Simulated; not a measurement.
## Notes on a calculation: AuCu3-type ScIn₃

**What was measured.** A cell as deposited of cubic ScIn3 (space group Pm-3m), temperature not stated, from the Crystallography Open Database (1983), has a = 4.460 Å and 22.18 Å³/atom.

The computed numbers are results of PBEsol, scalar-relativistic (no spin polarisation) in a plane-wave PAW code at 420 eV, 8×8×8 k-mesh, Gaussian smearing of 0.05 eV; PAW files: the program's generated set soft_2.

The start was a prototype's sites filled with these elements; the Crystallography Open Database holds the compound in this structure.

Starting cell, 1 % over the database's volume:

```xyz
4
Lattice="4.4748 0.0000 0.0000 0.0000 4.4748 0.0000 0.0000 0.0000 4.4748" Properties=species:S:1:pos:R:3 pbc="T T T"
Sc    0.0000    0.0000    0.0000
In    0.0000    2.2374    2.2374
In    2.2374    2.2374    0.0000
In    2.2374    0.0000    2.2374
```

The first steps of the search for zero pressure:

```csv
run,level,k-mesh,kind,V (Å³/atom),P (GPa),gap on the mesh (eV)
1,PBEsol,8×8×8,fixed cell,22.40,-0.9,metal
```

(1) At which volume does PBEsol reach zero pressure?

Answer:

(1) 22.08 Å³/atom, about 1.4 % under the start.

The steps that followed:

```csv
run,level,k-mesh,kind,V (Å³/atom),P (GPa),E − E(final) (meV/atom),gap on the mesh (eV)
2,PBEsol,8×8×8,fixed cell,22.26,-0.5,0.3,metal
3,PBEsol,8×8×8,fixed cell,22.08,0.0,0.0,metal
```

The final structure (symmetry read at 0.01 Å). Symmetry: Pm-3m, No. 221, cubic system. The conventional cell has a = 4.453 Å, b = 4.453 Å, c = 4.453 Å, α = 90.00°, β = 90.00°, γ = 90.00°. Around Sc (site symmetry m-3m) lie 12 In at 3.15 Å. In (site symmetry 4/mmm) has 4 Sc at 3.15 Å and 8 In at 3.15 Å as nearest neighbours. (Neighbours are counted to 15 % beyond the shortest distance.)

- At the final geometry the gap, band path included, is zero (metallic).
- The equation of state gives B0 = 66 GPa and B0′ = 4.4.
- Against the elements' standard states, run alike and uncorrected, the formation energy is -0.37 eV/atom.

**Comparison.** The computed cell (4.453 Å, 22.08 Å³/atom) differs from the database's by −0.4 % in volume, about −0.1 % in length. Agreement this close is partly luck: the calculation is for a static lattice, the crystal has zero-point motion and thermal expansion, roughly 0.9 to 2.1 % in volume at 300 K (room temperature assumed) by Grüneisen's rule, γ·3k_BT/(B0·V0) with γ of 1 to 2.5.

Time and hardware: 8 of the runs behind this (PBEsol single point; inputs of 4 atoms) needed 2.7 to 14 s of wall time each (median 3.2 s), on 4 threads (processor not recorded). Launch command: `dft run input.yaml --threads 4 --pin off --max-ram 4096MiB --backend cpu --events-out ev --progress --plain --runs-dir out`. The program was a development build.
